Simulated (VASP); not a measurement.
LaTe under changes of volume

One of the cells (33.991 Å³/atom); the others are scaled copies at fixed shape and fractional positions:

```
La Te
1.0
     0.00000    3.23931    3.23931
     3.23931    0.00000    3.23931
     3.23931    3.23931    0.00000
La Te
1 1
Direct
  0.00000 0.00000 0.00000
  0.50000 0.50000 0.50000
```

- Program: VASP 6.6.1
- Functional: PBE
- Potentials or basis: VASP PAW PBE potentials, release 64 (La, Te)
- Cutoff: 520 eV
- k mesh: 7 × 7 × 7
- Occupations: fermi-dirac, width 0.05 eV
- Spin: no spin polarisation

```csv
volume (Å³/atom),energy over the lowest point (meV/atom),pressure (GPa)
31.325,44.74,5.6
31.991,24.75,4.0
32.658,11.05,2.6
33.991,0.00,0.2
34.657,1.55,-0.9
35.324,?,?
```

What does the run at 35.324 Å³/atom give?

Energy over the lowest point 7.17 meV/atom; pressure -1.8 GPa.

Worked out: A Birch-Murnaghan fit of order 3 (a polynomial in V^(-2/3)) to the other rows has its minimum at 34.09 Å³/atom with B0 = V·E''(V) = 55 GPa and B' = 4.5. It gives 7.17 meV/atom at 35.324 Å³/atom, against the run's 7.17, and -dE/dV = -1.8 GPa, against -1.8.

Energies are extrapolated to zero smearing.

Cost: 6 timed runs behind this (PBE equation of state; inputs of 2 atoms) took 12 to 17 s of wall time each (median 13 s), on one MPI rank of Intel Xeon 6975P-C (Granite Rapids). Launch command: `mpirun -np 1 vasp_std > vasp.out`. The hosts were shared, so the times are rough.
